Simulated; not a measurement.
## HgF$_{2}$ (Fm-3m), a vibration from a frozen displacement

Method: DFT LDA, scalar-relativistic, plane waves, PAW. Cutoff 420 eV, Γ-centred 8×8×8 k-points, Gaussian smearing of 0.05 eV. Spin–orbit coupling is left out, which matters for the heavy elements here. No spin polarisation. Energies are free energies at this smearing, counted from the undisturbed cell; pressure is positive in compression.

The starting cell (as given, not relaxed at this level; it stands at -5.0 GPa, and it needn't be the usual structure):

```
CELL_PARAMETERS angstrom
0.00000 2.77000 2.77000
2.77000 0.00000 2.77000
2.77000 2.77000 0.00000
ATOMIC_POSITIONS crystal
Hg 0.00000 0.00000 0.00000
F 0.25000 0.25000 0.25000
F 0.75000 0.75000 0.75000
```

Every Hg atom is moved by x along the Cartesian unit vector (0.577, -0.577, -0.577); the cell and all other atoms stay fixed. The cell's volume is 42.51 Å³; the moved atoms weigh 200.592 u together and the others 37.997 u. Some rows repeat others by symmetry and weren't run.

```csv
x (Å),ΔE (meV/cell),total force on the moved atoms along the move (eV/Å),pressure (GPa)
-0.5000,829.24,5.0902,9.9934
-0.4375,558.24,3.6538,5.8277
-0.3750,364.70,2.5937,2.5481
-0.3125,228.21,1.8142,0.0038
-0.2500,133.63,1.2412,-1.9250
-0.1875,69.98,0.8161,-3.3322
-0.1250,29.51,0.4922,-4.2885
-0.0625,7.15,0.2312,-4.8432
0.0000,0.00,0.0000,-5.0249
0.0625,7.15,-0.2312,-4.8432
0.1250,29.51,-0.4922,-4.2885
0.1875,69.98,-0.8161,-3.3322
0.2500,133.63,-1.2412,-1.9250
0.3125,228.21,-1.8142,0.0038
0.3750,364.70,-2.5937,2.5481
0.4375,558.24,-3.6538,5.8277
0.5000,829.24,-5.0902,9.9934
```

What frequency belongs to this motion?

The force constant is k = −dF/dx = 3.700 eV/Å², from the parabola through x = -0.0625, 0 and 0.0625. In every cell the moved atoms swing against the rest, so the mass is μ = m₁m₂/(m₁ + m₂) = 31.946 u, and ν̃ = 521.5 cm⁻¹ × √(|k|/μ) = 177 cm⁻¹, at this cell's pressure of -5.0 GPa. To first order in x, and within 1 %, the force on every atom lies along the move and, within each of the two groups, in proportion to the atom's mass, so this is itself a mode at the zone centre of this cell, taken without macroscopic field (the transverse frequency in a polar insulator).

How far does the harmonic law reach?

At x = -0.500 Å, kx²/2 = 462.46 meV against the computed 829.24 meV (+79.3 %): the well stiffens in this direction at large amplitude.

The pressure changes with x². What does that say about the frequency under compression?

With E = k(V)x²/2, k ∝ V^(−2γ) and x scaling with the cell as V^(1/3), P − P0 = −∂E/∂V = (2γ − 2/3) ΔE/V. At x = 0.1250 Å, V(P − P0) = 42.51 × 0.73640 / 160.2 eV = 195.38 meV and ΔE = 29.51 meV, so γ = 1/3 + V(P − P0)/(2ΔE) = 3.64. This is the Grüneisen parameter of the motion under uniform scaling of the cell: shrinking the cell evenly by 1 % in volume raises the frequency by about 3.64 %.

Run times: 9 of the runs behind this (LDA single point; inputs of 3 atoms) took 2 to 9 s of wall time each (median 6.1 s), on one thread of Arm Neoverse V1. Launch command: `dft run input.yaml --threads 1 --pin off --max-ram 2560MiB --backend cpu --events-out ev --progress --plain --runs-dir out`. The hosts were shared with other jobs. The program was a development build.
